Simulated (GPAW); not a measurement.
Here is a GPAW 26.7.0 calculation.

Contents of run.py:

```python
from ase import Atoms
from ase.eos import EquationOfState
from ase.io import Trajectory
from ase.units import GPa
from gpaw import GPAW, PW

atoms = Atoms(['Ba', 'Zr', 'O', 'O', 'O'],
              cell=[[4.19134, 0.0, 0.0],
                    [0.0, 4.19134, 0.0],
                    [0.0, 0.0, 4.19134]],
              scaled_positions=[[0.0, 0.0, 0.0],
                                [0.5, 0.5, 0.5],
                                [0.5, 0.5, 0.0],
                                [0.5, 0.0, 0.5],
                                [0.0, 0.5, 0.5]],
              pbc=True)

traj = Trajectory('eos.traj', 'w')
volumes, energies = [], []
for x in [0.94, 0.96, 0.98, 1.0, 1.02, 1.04, 1.06]:
    a = atoms.copy()
    a.set_cell(atoms.cell * x**(1 / 3), scale_atoms=True)
    calc = GPAW(mode=PW(800),
                xc='MGGA_X_R2SCAN+MGGA_C_R2SCAN',
                kpts={'size': (6, 6, 6), 'gamma': True},
                occupations={'name': 'fermi-dirac', 'width': 0.05},
                nbands=36,
                convergence={'density': 1e-05, 'energy': 1e-05},
                maxiter=150,
                txt=f'eos-{x:.2f}.txt')
    a.calc = calc
    energies.append(a.get_potential_energy(force_consistent=True))
    volumes.append(a.get_volume())
    p = -a.get_stress()[:3].mean() / GPa
    calc.write(f'eos-{x:.2f}.gpw')
    traj.write(a)
    print(f'{x:.2f} {volumes[-1]:10.4f} A^3 {energies[-1]:14.6f} eV {p:9.3f} GPa', flush=True)

v0, e0, B = EquationOfState(volumes, energies, eos='birchmurnaghan').fit()
print(f'V0 = {v0:.4f} A^3, E0 = {e0:.6f} eV, B0 = {B / GPa:.2f} GPa')
```

Potentials or basis: GPAW PAW data sets (gpaw-data 1.2.1), pw.

The run is started by

```sh
$ OMP_NUM_THREADS=1 python run.py
```

Q: What does it give for the bulk modulus?

A: 161 GPa (rough).

Q: What does it give for the equilibrium volume?

A: 14.86 Å³/atom (rough: see the caveat).

Energy against volume, from the lowest point:
```
volume (Å³/atom)  energy (meV/atom)
          13.843              39.51
          14.137              18.89
          14.432               6.03
          14.726               0.00
          15.021               0.15
          15.315               5.87
          15.610              16.62
```

Caveat: the PAW data sets were made with another functional, which shifts forces and pressure a little. The run has no spin-orbit coupling, so splittings on Ba are missing.

Timing: the r2SCAN equation of state behind this (5 atoms in its input) needed 13 min on one thread of Arm Neoverse V2. The host was shared with other jobs.
